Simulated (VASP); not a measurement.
Write the native input for VASP 6.6.1 that does the following.

| Property | Result |
| --- | --- |
| Task | single point |
| Functional | PBEsol |
| Potentials or basis | VASP PAW PBE potentials, release 64 (Ca_sv, H, O) |
| Cutoff | 520 eV |
| k mesh | 6 × 6 × 4 |
| Occupations | gaussian, width 0.01 eV |
| Spin | no spin polarisation |
| Dipole correction | no |
| Further INCAR settings | ALGO = Normal; EDIFF = 1e-06; NBANDS = 20 |

The structure of CaH2O2 (Portlandite) lies in POSCAR:

```
CaH2O2
1.0
    3.5890000000      0.0000000000      0.0000000000
   -1.7945000000      3.1081650000      0.0000000000
    0.0000000000      0.0000000000      4.9110000000
Ca H O
1 2 2
Direct
    0.0000000000      0.0000000000      0.0000000000
    0.3333333333      0.6666666667      0.5715000000
    0.6666666667      0.3333333333      0.4285000000
    0.3333333333      0.6666666667      0.7659000000
    0.6666666667      0.3333333333      0.2341000000
```

The input as run:

INCAR

```
SYSTEM = CaH2O2
ALGO = Normal
EDIFF = 1E-6
ENCUT = 520
GGA = PS
ISIF = 2
ISMEAR = 0
LASPH = .TRUE.
LCHARG = .FALSE.
LREAL = .FALSE.
LWAVE = .FALSE.
NBANDS = 20
NELM = 100
PREC = Accurate
SIGMA = 0.01
```

KPOINTS

```
k-points
0
G
  6 6 4
  0 0 0
```

Potentials or basis: VASP PAW PBE potentials, release 64 (Ca_sv, H, O).

The run is started by

```sh
$ cat potpaw_PBE.64/Ca_sv/POTCAR potpaw_PBE.64/H/POTCAR potpaw_PBE.64/O/POTCAR > POTCAR
$ mpirun -np 1 vasp_std > vasp.out
```

Results of the run:

The pressure is 0.6 GPa. The largest force is 1.211 eV/Å and the band gap on the k mesh is 4.07 eV, direct.

Caveat: the PAW data sets were made with another functional, which shifts forces and pressure a little.

Run time: 24 s on 1 thread of Intel(R) Xeon(R) Platinum 8259CL CPU @ 2.50GHz (Skylake/Cascade Lake), on a shared host, peak memory 0.18 GiB.
